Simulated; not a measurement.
HfS$_{2}$: Zr on a Hf site

All numbers below come from DFT PBE+D3(BJ), scalar-relativistic, plane waves, PAW. Run with 420 eV cutoff, 2×2×2 k-mesh, shifted by half a step, Gaussian smearing of 0.01 eV, collinear spin in charge +1, -1 alone.

Host crystal, relaxed:

```
Hf S
1.0
     3.60586    0.00000    0.00000
    -1.80293    3.12277    0.00000
     0.00000    0.00000    5.77039
Hf S
1 2
Cartesian
  0.0000 0.0000 0.0000
  1.8029 1.0409 4.3140
  0.0000 2.0818 1.4564
```

Supercell of 48 atoms, rows in host cell vectors: -3 -2 -1; 3 2 -1; 1 -2 1. Atoms relax at the host's cell, keeping the symmetry that the supercell leaves at the site. The cell is small, so energies carry finite-size errors of tenths of an eV. The host's Kohn–Sham gap is 0.85 eV.

Spin-orbit coupling is left out, which matters for the bands and energies of heavy elements. Starting moments were lost in some runs.

Defect: Zr on a Hf site at (0.000, 0.000, 0.000) of the host cell, charge +1.

Problem. Give the relaxed supercell.

Solution.
```xyz
48
Lattice="-7.2117 -6.2455 -5.7704 7.2117 6.2455 -5.7704 7.2117 -6.2455 5.7704" Properties=species:S:1:pos:R:3 pbc="T T T"
Zr    3.6059   -6.2455    0.0000
Hf    1.8012   -3.1204    0.0001
Hf    0.0034    0.0000   -5.7704
Hf    5.4105   -3.1204    0.0001
Hf    3.6059    0.0000   -5.7704
Hf   -3.6059   -6.2455   -5.7704
Hf    9.0154   -3.1223    0.0006
Hf    1.8012   -9.3707   -0.0001
Hf   -0.0034   -6.2455    0.0000
Hf    0.0008   -6.2455   -5.7704
Hf    5.4081    3.1232   -5.7698
Hf   -1.8012   -3.1252   -5.7705
Hf    3.6059   -6.2455   -5.7704
Hf    1.8036   -3.1232   -5.7710
Hf   -0.0008    0.0000    0.0000
Hf    5.4081   -3.1232   -5.7710
S    10.8176   -2.0814   -1.4587
S     9.0155    1.0410   -1.4592
S    -0.0023   -2.0805   -1.4585
S     5.4079   -5.2045    4.3112
S     3.6059   -2.0814   -1.4584
S     3.6059   -2.0817   -7.2293
S     1.8019    1.0388   -1.4586
S     1.8051    1.0420   -7.2289
S     7.2140   -2.0805   -1.4585
S    -0.0008   -8.3276   -1.4587
S     5.4098    1.0388   -1.4586
S    -1.8051   -5.2035   -1.4586
S     3.6059   -8.3439   -1.4625
S     1.7886   -5.1964   -1.4623
S     0.0008   -2.0821   -7.2291
S     5.4232   -5.1964   -1.4623
S     9.0003   -1.0492   -4.3081
S     7.2109    2.0821   -4.3116
S     5.4232   -7.2947    1.4623
S     3.6059   -4.1472    1.4625
S     1.8051   -1.0420   -4.3118
S     1.8019   -1.0388  -10.0822
S     7.2126   -4.1635    1.4587
S     7.2094   -4.1651   -4.3119
S     5.4066   -1.0420   -4.3118
S    -1.8019   -7.2843   -4.3118
S     3.6059    2.0817   -4.3114
S    -3.6059   -4.1641   -4.3120
S     1.8038   -7.2865   -4.3112
S     0.0023   -4.1651   -4.3119
S     5.4079   -7.2865   -4.3112
S     3.6059   -4.1642   -4.3117
```
Around the defect: 6 S at 2.56 Å. The run ended with a moment of 0.00 μB, which may not be the ground spin state.

Wall time of the runs with 48 atoms in the input, where recorded: PBE+D3(BJ) single point, 54 s; PBE+D3(BJ) relaxation (3 runs), 2.4 to 7.3 min each. They ran on 4 threads of Arm Neoverse V2. Launch command: `dft run input.yaml --threads 4 --pin off --max-ram 10240MiB --backend cpu --events-out ev --progress --plain --runs-dir out`. Each time covers all that its run computed. The machines were shared, so the times are rough. The program was a development build.
